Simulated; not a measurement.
Single points with PBE, PAW, spin-restricted, at the geometries given.

Problem. Rank them by the largest positive Bader charge, smallest first.
A.
MgTe (420 eV, 7×7×7 mesh on the cell that ran, as a rule the primitive one, methfessel-paxton 0.2004 eV)
```cif
data_structure
_symmetry_space_group_name_H-M 'Fm-3m'
_symmetry_Int_Tables_number 225
_cell_length_a 6.0696
_cell_length_b 6.0696
_cell_length_c 6.0696
_cell_angle_alpha 90.000
_cell_angle_beta 90.000
_cell_angle_gamma 90.000
_cell_volume 223.61
loop_
_atom_site_label
_atom_site_type_symbol
_atom_site_symmetry_multiplicity
_atom_site_Wyckoff_symbol
_atom_site_fract_x
_atom_site_fract_y
_atom_site_fract_z
_atom_site_occupancy
Mg1 Mg 4 a 0.00000 0.00000 0.00000 1
Te1 Te 4 b 0.50000 0.00000 0.00000 1
```
B.
Cs2PdI2Br4 (420 eV, 4×4×4 mesh on the cell that ran, as a rule the primitive one, cold 0.0543 eV)
```cif
data_structure
_symmetry_space_group_name_H-M 'I4/mmm'
_symmetry_Int_Tables_number 139
_cell_length_a 8.4924
_cell_length_b 8.4924
_cell_length_c 9.0883
_cell_angle_alpha 90.000
_cell_angle_beta 90.000
_cell_angle_gamma 90.000
_cell_volume 655.46
loop_
_atom_site_label
_atom_site_type_symbol
_atom_site_symmetry_multiplicity
_atom_site_Wyckoff_symbol
_atom_site_fract_x
_atom_site_fract_y
_atom_site_fract_z
_atom_site_occupancy
Pd1 Pd 2 a 0.00000 0.00000 0.00000 1
I1 I 4 e 0.00000 0.00000 0.34815 1
Cs1 Cs 4 d 0.00000 0.50000 0.25000 1
Br1 Br 8 h 0.20356 0.20356 0.00000 1
```
C.
I (420 eV, 6×6×3 mesh on the cell that ran, as a rule the primitive one, fermi-dirac 0.1 eV)
```
I
1.0
     3.65585    2.41624    0.00000
     3.65585   -2.41624    0.00000
     0.00000    0.00000   -9.85644
I
4
Direct
  0.15000 0.85000 0.88300
  0.35000 0.65000 0.38300
  0.85000 0.15000 0.11700
  0.65000 0.35000 0.61700
```

Solution. C (+0.00 e), B (+0.84 e), A (+1.57 e).

Origins: MgTe, a known structure type with other elements, at an estimated volume; Cs2PdI2Br4, a database entry at a rescaled volume; I, a database entry at a rescaled volume. Caveats for one or more cells: no spin-orbit coupling, which can shift this gap by tenths of an eV; wide smearing; the mesh misses a band edge that the path finds.

Timing: 3 timed runs behind this (inputs of 2 to 9 atoms) took 14 s to 1.8 min of wall time each, on one thread (processor not recorded). The program was a development build.
